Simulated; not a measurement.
Runs of the program on LaSe. The structure is cubic, space group Fm-3m (No. 225). The conventional cell has a = 6.060 Å, b = 6.060 Å, c = 6.060 Å, α = 90.00°, β = 90.00°, γ = 90.00°. La (site symmetry m-3m) has 6 Se at 3.03 Å as nearest neighbours. Se (site symmetry m-3m) is surrounded by 6 La at 3.03 Å.

```csv
task,level,spin,cell,cutoff (eV),points for each segment of the path,gap on the mesh (eV),pressure (GPa),relaxed volume (Å³/atom)
single point,HSE06,"SOC, no magnetisation",as given,420,-,none,0.6,-
band structure,HSE06,off,as given,420,4,none,0.6,-
single point,B3LYP,off,as given,420,-,none,4.2,-
single point,r2SCANh,off,as given,500,-,none,1.4,-
single point,HF,off,as given,420,-,none,(a),-
relaxation of cell and atoms,PBEsol0,off,relaxed,420,-,none,0.0,(b)
relaxation of cell and atoms,B3LYP,off,relaxed,420,-,none,0.0,29.42
single point,PBE0,"SOC, no magnetisation",as given,420,-,none,0.6,-
```

Alike in all rows: potentials or basis built-in PAW; k mesh 4 × 4 × 4; smearing fermi-dirac 0.05 eV; the mesh is coarse, so values aren't converged.

Fill in the values left out.

(a) 9.0; (b) 27.27.

Caveats: all runs use coarse meshes; the magnetic or orbital state may not be the lowest; the PAW data sets come from PBE, with cores solved anew for the run's functional, which leaves a small shift of forces and pressure; the thresholds are loose for stress (some runs); the plane-wave basis is chosen anew once the cell has moved, so the energies of steps on either side of that aren't comparable (some runs); spin-orbit coupling is left out, which moves the levels of the heavy elements (some runs).

A k mesh can miss the band edges, and rows without SOC leave out spin-orbit coupling on La, Se.

A gap of «none» marks a metal or a gap under the smearing width.

Time and hardware: 8 timed runs behind this (inputs of 2 atoms) took 16 s to 2 min of wall time each (median 60 s), on 2 threads of various AMD EPYC and Intel Xeon processors, plus one NVIDIA H100 GPU for 5 of the runs. Of these: r2SCANh single point, 16 s on one NVIDIA H100 GPU, with 2 threads; PBEsol0 cell relaxation, 2 min on one NVIDIA H100 GPU, with 2 threads. The times give a sense of scale, and aren't a controlled comparison. The hosts were shared, so the times are rough. The program was a development build.
